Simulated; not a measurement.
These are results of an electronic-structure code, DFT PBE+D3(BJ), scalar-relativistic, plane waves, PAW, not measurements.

Structure of Tl2O:

```
Tl O
1.0
     1.78476    1.03043   12.57794
    -1.78476    1.03043   12.57794
     0.00000   -2.06086   12.57794
Tl O
4 2
Direct
  0.29023 0.29023 0.29023
  0.70977 0.70977 0.70977
  0.12325 0.12325 0.12325
  0.87675 0.87675 0.87675
  0.41665 0.41665 0.41665
  0.58335 0.58335 0.58335
```

Plane waves to 420 eV, a k mesh through Γ of 12×12×12 on the computed 6-atom cell and Gaussian smearing (0.02 eV); no spin polarisation.

Levels along Γ–T–H2 | H0–L–Γ–S0 | S2–F–Γ, in eV from a zero inside the gap, sorted by energy at each point. Points in fractions of the primitive reciprocal vectors: Γ (0.000 0.000 0.000), T (0.500 0.500 0.500), H2 (0.829 0.171 0.500), H0 (0.500 -0.171 0.171), L (0.500 0.000 0.000), S0 (0.336 -0.336 0.000), S2 (0.664 0.000 0.336), F (0.500 0.000 0.500).
```tsv
point	k (1/Å, with 2π)	band 29	band 30	band 31	band 32	band 33	band 34	band 35
Γ	0.000	-1.65	-1.65	-1.65	-0.20	0.26	3.81	4.64
-	0.036	-1.65	-1.65	-1.65	-0.29	0.36	3.67	4.79
-	0.071	-1.65	-1.65	-1.65	-0.45	0.55	3.39	5.09
-	0.107	-1.65	-1.65	-1.65	-0.63	0.78	3.08	5.45
-	0.143	-1.65	-1.65	-1.60	-0.80	1.03	2.77	5.84
-	0.178	-1.65	-1.65	-1.50	-0.97	1.29	2.45	6.24
-	0.214	-1.65	-1.65	-1.39	-1.12	1.57	2.15	6.64
T	0.250	-1.65	-1.65	-1.26	-1.26	1.84	1.86	7.02
-	0.415	-1.68	-1.68	-1.07	-1.07	1.99	2.01	6.81
-	0.581	-1.79	-1.79	-0.85	-0.83	2.37	2.38	5.83
-	0.746	-2.01	-1.99	-0.76	-0.72	2.77	2.79	4.74
-	0.911	-1.96	-1.92	-0.85	-0.77	2.90	2.95	3.24
-	1.077	-1.68	-1.67	-0.93	-0.88	2.03	2.19	2.77
-	1.242	-1.73	-1.53	-1.06	-0.85	1.65	1.69	2.28
H2	1.407	-1.58	-1.54	-1.25	-1.12	1.71	1.94	2.39
H0	1.407	-1.58	-1.54	-1.25	-1.12	1.71	1.94	2.39
-	1.494	-1.79	-1.44	-1.20	-1.02	1.63	1.75	2.47
-	1.580	-2.02	-1.62	-0.97	-0.82	1.43	1.55	2.22
-	1.666	-2.17	-1.81	-0.77	-0.73	1.14	1.27	2.29
-	1.752	-2.25	-1.96	-0.72	-0.66	0.89	0.90	2.52
-	1.838	-2.24	-2.06	-0.74	-0.62	0.55	0.70	2.63
-	1.924	-2.17	-2.12	-0.77	-0.60	0.30	0.58	2.60
L	2.010	-2.14	-2.14	-0.78	-0.60	0.20	0.54	2.58
-	2.156	-2.11	-2.11	-1.07	-0.93	0.74	1.16	2.61
-	2.301	-2.04	-1.77	-1.34	-1.01	1.75	2.13	2.80
-	2.447	-1.94	-1.60	-1.40	-0.62	2.44	2.99	3.17
-	2.593	-1.83	-1.71	-1.40	-0.35	1.89	3.71	4.38
-	2.738	-1.73	-1.73	-1.54	-0.24	1.19	4.11	4.45
-	2.884	-1.68	-1.67	-1.65	-0.21	0.56	3.92	4.58
Γ	3.030	-1.65	-1.65	-1.65	-0.20	0.26	3.81	4.64
-	3.198	-1.68	-1.68	-1.66	-0.21	0.64	3.98	4.53
-	3.367	-1.80	-1.60	-1.57	-0.26	1.43	4.14	4.42
-	3.536	-2.04	-1.43	-1.41	-0.43	2.36	3.51	4.21
-	3.705	-2.35	-1.42	-1.04	-0.72	2.82	2.98	3.27
-	3.873	-1.87	-1.55	-1.04	-0.72	1.86	2.19	2.75
-	4.042	-1.74	-1.31	-1.26	-0.96	1.47	2.01	2.45
S0	4.211	-1.56	-1.56	-1.22	-1.14	1.70	1.94	2.38
S2	4.211	-1.56	-1.56	-1.22	-1.14	1.70	1.94	2.38
-	4.294	-1.81	-1.37	-1.23	-1.06	1.51	2.17	2.25
-	4.376	-2.00	-1.55	-1.03	-0.92	1.24	2.00	2.12
-	4.459	-2.13	-1.72	-1.05	-0.72	1.02	1.72	2.06
-	4.542	-2.19	-1.88	-1.11	-0.66	0.87	1.45	2.03
-	4.625	-2.18	-2.02	-1.18	-0.70	0.77	1.22	2.01
-	4.707	-2.14	-2.12	-1.23	-0.77	0.72	1.07	2.00
F	4.790	-2.16	-2.12	-1.25	-0.80	0.70	1.02	1.99
-	4.937	-2.13	-2.09	-1.67	-0.35	0.44	1.82	2.05
-	5.084	-2.03	-1.93	-1.40	-0.67	1.45	2.22	3.07
-	5.231	-1.93	-1.71	-1.04	-0.82	2.59	2.91	3.19
-	5.378	-1.83	-1.69	-1.32	-0.46	2.10	3.36	4.49
-	5.526	-1.74	-1.70	-1.54	-0.30	1.27	3.81	4.74
-	5.673	-1.68	-1.67	-1.65	-0.23	0.58	3.85	4.65
Γ	5.820	-1.65	-1.65	-1.65	-0.20	0.26	3.81	4.64
```

Spin-orbit coupling is left out, which matters for the bands of heavy elements.

Cost: 1 run of about 5.4 core-minutes, on Arm Neoverse V1 (shared hosts).